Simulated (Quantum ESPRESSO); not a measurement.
# TiRh (Pm-3m) in Quantum ESPRESSO: settings compared

One crystal, TiRh, is run at these levels: PBE, PBEsol; tasks: phonons.

Everything below comes from runs of Quantum ESPRESSO 7.5. Logs are shortened: lines on timing, memory, paths and dates and some standing lists are left out, and cuts for length are marked.

### Step 1. Starting point

The structure is cubic, space group Pm-3m (No. 221). The conventional cell has a = 3.115 Å, b = 3.115 Å, c = 3.115 Å, α = 90.00°, β = 90.00°, γ = 90.00°. Around Rh (site symmetry m-3m) lie 8 Ti at 2.70 Å. Ti (site symmetry m-3m) is surrounded by 8 Rh at 2.70 Å.

The cell comes from a database or a generator and needn't be the stable form of this composition.

### Step 2. Phonons, PBE

Input file pw.in:

```
&CONTROL
  calculation = 'scf'
  prefix = 'pwscf'
  outdir = './tmp'
  pseudo_dir = './pseudo'
  tprnfor = .true.
  tstress = .true.
  disk_io = 'low'
/
&SYSTEM
  ibrav = 0
  nat = 2
  ntyp = 2
  ecutwfc = 45
  ecutrho = 360
  nbnd = 21
  occupations = 'smearing'
  smearing = 'mv'
  degauss = 0.01469973
/
&ELECTRONS
  conv_thr = 4d-10
  electron_maxstep = 120
  mixing_beta = 0.5
/
ATOMIC_SPECIES
Rh   102.9055 rh_pbe_v1.4.uspp.F.UPF
Ti    47.8670 ti_pbe_v1.4.uspp.F.UPF
CELL_PARAMETERS angstrom
   3.1152020000    0.0000000000    0.0000000000
   0.0000000000    3.1152020000    0.0000000000
   0.0000000000    0.0000000000    3.1152020000
ATOMIC_POSITIONS crystal
Rh     0.0000000000    0.0000000000    0.0000000000
Ti     0.5000000000    0.5000000000    0.5000000000
K_POINTS automatic
6 6 6 0 0 0
```

Input file relax.in:

```
&CONTROL
  calculation = 'vc-relax'
  prefix = 'pwscf'
  outdir = './tmp'
  pseudo_dir = './pseudo'
  tprnfor = .true.
  tstress = .true.
  disk_io = 'low'
  nstep = 40
  forc_conv_thr = 0.0001
  etot_conv_thr = 1d-06
/
&SYSTEM
  ibrav = 0
  nat = 2
  ntyp = 2
  ecutwfc = 45
  ecutrho = 360
  nbnd = 21
  occupations = 'smearing'
  smearing = 'mv'
  degauss = 0.01469973
/
&ELECTRONS
  conv_thr = 4d-10
  electron_maxstep = 120
  mixing_beta = 0.5
/
&IONS
  ion_dynamics = 'bfgs'
/
&CELL
  cell_dynamics = 'bfgs'
  press = 0
  press_conv_thr = 0.2
/
ATOMIC_SPECIES
Rh   102.9055 rh_pbe_v1.4.uspp.F.UPF
Ti    47.8670 ti_pbe_v1.4.uspp.F.UPF
CELL_PARAMETERS angstrom
   3.1152020000    0.0000000000    0.0000000000
   0.0000000000    3.1152020000    0.0000000000
   0.0000000000    0.0000000000    3.1152020000
ATOMIC_POSITIONS crystal
Rh     0.0000000000    0.0000000000    0.0000000000
Ti     0.5000000000    0.5000000000    0.5000000000
K_POINTS automatic
6 6 6 0 0 0
```

Input file scf2.in:

```
&CONTROL
  calculation = 'scf'
  prefix = 'pwscf'
  outdir = './tmp'
  pseudo_dir = './pseudo'
  tprnfor = .true.
  tstress = .true.
  disk_io = 'low'
/
&SYSTEM
  ibrav = 0
  nat = 2
  ntyp = 2
  ecutwfc = 45
  ecutrho = 360
  nbnd = 21
  occupations = 'smearing'
  smearing = 'mv'
  degauss = 0.01469973
/
&ELECTRONS
  conv_thr = 1d-13
  electron_maxstep = 120
  mixing_beta = 0.5
  startingpot = 'file'
  startingwfc = 'file'
/
ATOMIC_SPECIES
Rh   102.9055 rh_pbe_v1.4.uspp.F.UPF
Ti    47.8670 ti_pbe_v1.4.uspp.F.UPF
CELL_PARAMETERS angstrom
   3.1114118177    0.0000000000    0.0000000000
   0.0000000000    3.1114118177    0.0000000000
   0.0000000000    0.0000000000    3.1114118177
ATOMIC_POSITIONS crystal
Rh     0.0000000000    0.0000000000    0.0000000000
Ti     0.5000000000    0.5000000000    0.5000000000
K_POINTS automatic
6 6 6 0 0 0
```

Input file ph.in:

```
phonons of TiRh
&INPUTPH
  prefix = 'pwscf'
  outdir = './tmp'
  tr2_ph = 1d-18
  fildyn = 'dyn'
  niter_ph = 90
  alpha_mix(1) = 0.4
/
0.0000000000 0.0000000000 0.0000000000
```

Input file dynmat.in:

```
&INPUT
  fildyn = 'dyn'
  asr = 'crystal'
  filout = 'dynmat.disp'
  fileig = 'dynmat.eig'
/
```

Potentials or basis: GBRV 1.5 PBE.

The run is started by

```console
OMP_NUM_THREADS=1 pw.x -in pw.in > pw.out
OMP_NUM_THREADS=1 pw.x -in relax.in > relax.out
OMP_NUM_THREADS=1 pw.x -in scf2.in > scf2.out
OMP_NUM_THREADS=1 ph.x -in ph.in > ph.out
OMP_NUM_THREADS=1 dynmat.x -in dynmat.in > dynmat.out
```

pw.out:

```text
This program is part of the open-source Quantum ESPRESSO suite
     for quantum simulation of materials; please cite
[... 9 lines left out ...]
     --------------------
     sticks:   dense  smooth     PW     G-vecs:    dense   smooth      PW
     Sum         989     497    161                23583     8385    1551

     Using Slab Decomposition

     bravais-lattice index     =            0
     lattice parameter (alat)  =       5.8869  a.u.
     unit-cell volume          =     204.0118 (a.u.)^3
     number of atoms/cell      =            2
     number of atomic types    =            2
     number of electrons       =        27.00
     number of Kohn-Sham states=           21
     kinetic-energy cutoff     =      45.0000  Ry
     charge density cutoff     =     360.0000  Ry
     scf convergence threshold =      4.0E-10
     mixing beta               =       0.5000
     number of iterations used =            8  plain     mixing
     Exchange-correlation=  SLA  PW   PBX  PBC
                           (   1   4   3   4   0   0   0)

     celldm(1)=   5.886879  celldm(2)=   0.000000  celldm(3)=   0.000000
     celldm(4)=   0.000000  celldm(5)=   0.000000  celldm(6)=   0.000000

     crystal axes: (cart. coord. in units of alat)
               a(1) = (   1.000000   0.000000   0.000000 )
               a(2) = (   0.000000   1.000000   0.000000 )
               a(3) = (   0.000000   0.000000   1.000000 )

     reciprocal axes: (cart. coord. in units 2 pi/alat)
               b(1) = (  1.000000  0.000000  0.000000 )
               b(2) = (  0.000000  1.000000  0.000000 )
               b(3) = (  0.000000  0.000000  1.000000 )

     PseudoPot. # 1 for Rh read from file:
     rh_pbe_v1.4.uspp.F.UPF
     Pseudo is Ultrasoft + core correction, Zval = 15.0
     Generated by new atomic code, or converted to UPF format
     Using radial grid of  969 points,  7 beta functions with:
                l(1) =   0
                l(2) =   0
                l(3) =   1
                l(4) =   1
                l(5) =   2
                l(6) =   2
                l(7) =   2
     Q(r) pseudized with  8 coefficients,  rinner =    1.200   1.200   1.200
                                                       1.200   1.200

     PseudoPot. # 2 for Ti read from file:
     ti_pbe_v1.4.uspp.F.UPF
     Pseudo is Ultrasoft + core correction, Zval = 12.0
     Generated by new atomic code, or converted to UPF format
     Using radial grid of  851 points,  6 beta functions with:
                l(1) =   0
                l(2) =   0
                l(3) =   1
                l(4) =   1
                l(5) =   2
                l(6) =   2
     Q(r) pseudized with  6 coefficients,  rinner =    1.000   1.000   1.000
                                                       1.000   1.000

     atomic species   valence    mass     pseudopotential
     Rh               15.00   102.90550     Rh( 1.00)
     Ti               12.00    47.86700     Ti( 1.00)

     48 Sym. Ops., with inversion, found

   Cartesian axes

     site n.     atom                  positions (alat units)
         1        Rh     tau(   1) = (   0.0000000   0.0000000   0.0000000  )
         2        Ti     tau(   2) = (   0.5000000   0.5000000   0.5000000  )

     number of k points=    20  Marzari-Vanderbilt smearing, width (Ry)=  0.0147
                       cart. coord. in units 2pi/alat
        k(    1) = (   0.0000000   0.0000000   0.0000000), wk =   0.0092593
        k(    2) = (   0.0000000   0.0000000   0.1666667), wk =   0.0555556
        k(    3) = (   0.0000000   0.0000000   0.3333333), wk =   0.0555556
        k(    4) = (   0.0000000   0.0000000  -0.5000000), wk =   0.0277778
        k(    5) = (   0.0000000   0.1666667   0.1666667), wk =   0.1111111
        k(    6) = (   0.0000000   0.1666667   0.3333333), wk =   0.2222222
[... 12 lines left out ...]
        k(   19) = (   0.3333333  -0.5000000  -0.5000000), wk =   0.0555556
        k(   20) = (  -0.5000000  -0.5000000  -0.5000000), wk =   0.0092593

     Dense  grid:    23583 G-vectors     FFT dimensions: (  36,  36,  36)

     Smooth grid:     8385 G-vectors     FFT dimensions: (  25,  25,  25)

     Check: negative core charge=   -0.000008

     Initial potential from superposition of free atoms

     starting charge      25.4999, renormalised to      27.0000

     negative rho (up, down):  5.938E-02 0.000E+00
     Starting wfcs are   22 randomized atomic wfcs

     Self-consistent Calculation

     iteration #  1     ecut=    45.00 Ry     beta= 0.50
     Davidson diagonalization with overlap
     ethr =  1.00E-02,  avg # of iterations =  2.5

     negative rho (up, down):  6.512E-02 0.000E+00

     total energy              =    -286.13434606 Ry
     estimated scf accuracy    <       7.88585183 Ry

     iteration #  2     ecut=    45.00 Ry     beta= 0.50
     Davidson diagonalization with overlap
     ethr =  1.00E-02,  avg # of iterations =  2.7

     negative rho (up, down):  6.287E-02 0.000E+00

     total energy              =    -290.37118619 Ry
     estimated scf accuracy    <      12.82046975 Ry

     iteration #  3     ecut=    45.00 Ry     beta= 0.50
     Davidson diagonalization with overlap
     ethr =  1.00E-02,  avg # of iterations =  2.0

     negative rho (up, down):  6.220E-02 0.000E+00

     total energy              =    -290.87871817 Ry
     estimated scf accuracy    <       2.70483549 Ry

     iteration #  4     ecut=    45.00 Ry     beta= 0.50
     Davidson diagonalization with overlap
     ethr =  1.00E-02,  avg # of iterations =  1.0
[... 118 lines left out ...]
     negative rho (up, down):  5.893E-02 0.000E+00

     total energy              =    -290.55950353 Ry
     estimated scf accuracy    <       0.00000027 Ry

     iteration # 18     ecut=    45.00 Ry     beta= 0.50
     Davidson diagonalization with overlap
     ethr =  8.28E-10,  avg # of iterations =  1.0

     negative rho (up, down):  5.893E-02 0.000E+00

     total energy              =    -290.55950354 Ry
     estimated scf accuracy    <       0.00000002 Ry

     iteration # 19     ecut=    45.00 Ry     beta= 0.50
     Davidson diagonalization with overlap
     ethr =  7.14E-11,  avg # of iterations =  1.3

     negative rho (up, down):  5.893E-02 0.000E+00

     End of self-consistent calculation

          k = 0.0000 0.0000 0.0000 (  1021 PWs)   bands (ev):

   -39.7587 -28.8878 -28.8878 -28.8878 -15.8953 -15.8953 -15.8953  10.4127
    12.7599  12.7599  15.5532  15.5532  15.5532  18.6313  18.6313  20.2647
    20.2647  20.2647  26.4468  26.4468  26.4468

          k = 0.0000 0.0000 0.1667 (  1029 PWs)   bands (ev):

   -39.7549 -28.9069 -28.8855 -28.8855 -15.9467 -15.8940 -15.8940  10.9396
    12.9919  13.0978  15.4722  15.4722  15.6899  18.2415  18.7643  19.5775
    19.5775  20.0554  24.5799  27.7742  27.7742

          k = 0.0000 0.0000 0.3333 (  1048 PWs)   bands (ev):

   -39.7473 -28.9450 -28.8808 -28.8808 -16.0484 -15.8915 -15.8915  12.2554
    13.5822  13.8533  15.3286  15.3286  16.0068  17.3416  18.5608  18.5608
    18.8424  19.5951  21.8351  30.6587  30.6587

          k = 0.0000 0.0000-0.5000 (  1044 PWs)   bands (ev):

   -39.7435 -28.9639 -28.8784 -28.8784 -16.0987 -15.8902 -15.8902  13.1506
    14.0060  14.3470  15.2669  15.2669  16.1977  16.7662  18.1433  18.1433
    18.3900  19.3336  20.8866  33.4607  33.4607

          k = 0.0000 0.1667 0.1667 (  1041 PWs)   bands (ev):

   -39.7508 -28.9076 -28.9031 -28.8832 -15.9500 -15.9359 -15.8918  11.4146
    13.2127  13.4084  15.2126  15.3281  15.8372  18.3107  18.6665  18.9736
    18.9909  20.3048  25.0802  26.2983  28.7083

          k = 0.0000 0.1667 0.3333 (  1050 PWs)   bands (ev):

   -39.7426 -28.9451 -28.9021 -28.8788 -16.0402 -15.9350 -15.8874  12.5185
    13.6131  14.1185  15.0002  15.2830  15.6846  17.8175  18.2002  18.7625
    18.9361  20.0510  22.3463  28.1218  31.1114

          k = 0.0000 0.1667-0.5000 (  1044 PWs)   bands (ev):

   -39.7385 -28.9647 -28.9007 -28.8765 -16.0876 -15.9317 -15.8852  13.2493
    13.7169  14.2956  14.9766  15.4656  15.8481  17.5179  17.7880  18.9705
    18.9873  19.6704  20.8928  30.0298  30.8150

          k = 0.0000 0.3333 0.3333 (  1045 PWs)   bands (ev):

   -39.7332 -28.9472 -28.9427 -28.8748 -16.0294 -16.0155 -15.8793  12.8038
    13.2985  14.5793  14.9963  15.2000  15.9073  18.1237  18.5037  18.7928
    19.4577  20.4309  22.1546  26.3468  29.9674

          k = 0.0000 0.3333-0.5000 (  1046 PWs)   bands (ev):

   -39.7285 -28.9662 -28.9450 -28.8728 -16.0655 -16.0139 -15.8752  12.9282
    13.0193  14.4938  14.6065  15.7224  17.3122  17.6626  18.5924  19.2238
    20.0730  20.2501  20.6983  27.1195  28.1220

          k = 0.0000-0.5000-0.5000 (  1056 PWs)   bands (ev):

   -39.7235 -28.9670 -28.9670 -28.8710 -16.0545 -16.0545 -15.8703  12.6269
    12.8675  14.2847  14.2847  17.0507  17.8145  18.5716  18.5716  19.0200
    20.1562  20.5096  20.5096  25.9997  27.0528

          k = 0.1667 0.1667 0.1667 (  1057 PWs)   bands (ev):

   -39.7465 -28.9050 -28.9050 -28.9008 -15.9478 -15.9349 -15.9349  11.8767
    13.5661  13.5661  15.0652  15.0652  15.6346  18.5268  18.5268  18.6532
    19.6131  19.6131  26.2378  26.2378  27.0039

          k = 0.1667 0.1667 0.3333 (  1044 PWs)   bands (ev):

   -39.7380 -28.9443 -28.9004 -28.8999 -16.0334 -15.9330 -15.9302  12.8877
    13.9490  14.0839  14.7629  15.0124  15.3399  18.1934  18.5893  18.6382
    19.2774  19.7896  23.1538  28.2462  28.4833

          k = 0.1667 0.1667-0.5000 (  1034 PWs)   bands (ev):

   -39.7337 -28.9644 -28.8996 -28.8974 -16.0794 -15.9321 -15.9242  13.6516
    13.6625  14.2418  14.5467  15.0920  16.1733  17.9227  17.9867  18.2546
    19.8366  20.3261  21.1914  29.7850  30.5192

          k = 0.1667 0.3333 0.3333 (  1034 PWs)   bands (ev):

   -39.7286 -28.9442 -28.9414 -28.8961 -16.0240 -16.0155 -15.9246  13.2379
    13.7119  14.4227  14.5958  15.1852  15.5117  18.2367  18.6127  18.8265
    19.8359  20.2857  23.4674  26.2961  29.1891

          k = 0.1667 0.3333-0.5000 (  1042 PWs)   bands (ev):

   -39.7239 -28.9640 -28.9421 -28.8940 -16.0632 -16.0133 -15.9208  13.1776
    13.5702  14.2937  14.4352  15.5437  16.9282  17.6744  18.3725  18.8852
    20.0229  21.5366  21.7932  27.1170  28.1159

          k = 0.1667-0.5000-0.5000 (  1032 PWs)   bands (ev):

   -39.7190 -28.9638 -28.9638 -28.8918 -16.0552 -16.0552 -15.9174  12.9315
    13.4203  14.1758  14.1758  17.0662  17.5409  17.5409  17.8140  19.2508
    20.1727  22.0041  22.0041  25.8697  26.9416

          k = 0.3333 0.3333 0.3333 (  1033 PWs)   bands (ev):

   -39.7194 -28.9390 -28.9382 -28.9382 -16.0155 -16.0155 -16.0118  13.6637
    14.1406  14.1406  15.0579  15.1202  15.1202  18.1589  18.1589  19.5765
    19.5765  21.7652  25.6728  25.6728  26.7566

          k = 0.3333 0.3333-0.5000 (  1042 PWs)   bands (ev):

   -39.7148 -28.9595 -28.9374 -28.9352 -16.0587 -16.0155 -16.0076  13.5388
    14.0117  14.0842  15.0700  15.1199  16.5154  17.4831  17.9635  19.5525
    20.0319  23.3483  23.4483  27.2256  27.8928

          k = 0.3333-0.5000-0.5000 (  1032 PWs)   bands (ev):

   -39.7102 -28.9573 -28.9573 -28.9334 -16.0564 -16.0564 -16.0108  13.5622
    13.9771  13.9771  14.8454  16.4705  16.4705  17.0974  17.6314  19.8351
    20.2058  24.4561  24.4561  25.7185  26.8625

          k =-0.5000-0.5000-0.5000 (  1064 PWs)   bands (ev):

   -39.7058 -28.9541 -28.9541 -28.9541 -16.0571 -16.0571 -16.0571  13.8878
    13.8878  13.8878  16.0763  16.0763  16.0763  17.1130  17.1130  20.2225
    20.2225  25.9699  27.0132  27.1916  27.1916

     the Fermi energy is    17.8160 ev

!    total energy              =    -290.55950354 Ry
     estimated scf accuracy    <          1.9E-10 Ry
     smearing contrib. (-TS)   =      -0.00045345 Ry
     internal energy E=F+TS    =    -290.55905009 Ry

     The total energy is F=E-TS. E is the sum of the following terms:
     one-electron contribution =     -65.69681660 Ry
     hartree contribution      =      50.03100954 Ry
     xc contribution           =     -48.00564958 Ry
     ewald contribution        =    -226.88759345 Ry

     convergence has been achieved in  19 iterations

     negative rho (up, down):  5.893E-02 0.000E+00

     Forces acting on atoms (cartesian axes, Ry/au):

     atom    1 type  1   force =     0.00000000    0.00000000    0.00000000
     atom    2 type  2   force =     0.00000000    0.00000000    0.00000000

     Total force =     0.000000     Total SCF correction =     0.000000

     Computing stress (Cartesian axis) and pressure

     negative rho (up, down):  5.893E-02 0.000E+00
          total   stress  (Ry/bohr**3)                   (kbar)     P=       -6.77
  -0.00004602   0.00000000   0.00000000           -6.77        0.00        0.00
   0.00000000  -0.00004602   0.00000000            0.00       -6.77        0.00
   0.00000000   0.00000000  -0.00004602            0.00        0.00       -6.77

=------------------------------------------------------------------------------=
   JOB DONE.
=------------------------------------------------------------------------------=
```

Run time: 3.2 min. Hardware: 1 thread of Arm Neoverse V1, shared host; peak memory 0.16 GiB.

What came out:

| Item | Value |
| --- | --- |
| Free energy | -3953.2636 eV |
| Relaxed volume | 15.06 Å³/atom |
| Relaxed cell | a = 3.111 Å, b = 3.111 Å, c = 3.111 Å, α = 90.00°, β = 90.00°, γ = 90.00° |
| Space group after relaxing (to 0.05 Å) | Pm-3m (No. 221) |
| Pressure after relaxing | 0.0 GPa |
| Band gap on the k mesh | none (metal or under the smearing width) |
| Highest phonon frequency at Γ | 178 cm⁻¹ |

The path:
| step | energy change (eV) | largest force (eV/Å) | pressure (GPa) | volume (Å³) |
| --- | --- | --- | --- | --- |
| 1 | 0.0000 | 0.0000 | -0.68 | 30.23 |
| 2 | -0.0002 | 0.0000 | -0.04 | 30.13 |
| 3 | -0.0002 | 0.0000 | 0.00 | 30.12 |

Final structure:
```
Rh Ti
1.0
     3.11141    0.00000    0.00000
     0.00000    3.11141    0.00000
     0.00000    0.00000    3.11141
Rh Ti
1 1
Direct
  0.00000 0.00000 0.00000
  0.50000 0.50000 0.50000
```

Levels at points of the mesh, in eV from the Fermi level:
```tsv
k point	band 9	band 10	band 11	band 12	band 13	band 14	band 15	band 16	band 17	band 18
(0.00, 0.00, 0.00)	-5.08	-5.08	-2.27	-2.27	-2.27	0.82	0.82	2.46	2.46	2.46
(0.00, 0.00, -0.50)	-3.83	-3.48	-2.56	-2.56	-1.63	-1.06	0.33	0.33	0.58	1.52
(0.00, -0.50, -0.50)	-4.97	-3.55	-3.55	-0.77	0.00	0.76	0.76	1.21	2.35	2.71
(-0.50, -0.50, -0.50)	-3.94	-3.94	-1.75	-1.75	-1.75	-0.71	-0.71	2.42	2.42	8.19
```

Phonon frequencies in cm⁻¹ (negative: imaginary):
```tsv
q point	frequencies
(0.000, 0.000, 0.000)	-3 -3 -3 178 178 178
```

Optical modes at Γ, degenerate ones joined:
```
cm⁻¹  components  symmetry  active in
 178           3       T1u         IR
```

Caveat: the k mesh is coarse; the mesh is thin for the phonons of a metal.

(Continued in part 2 of 2.)
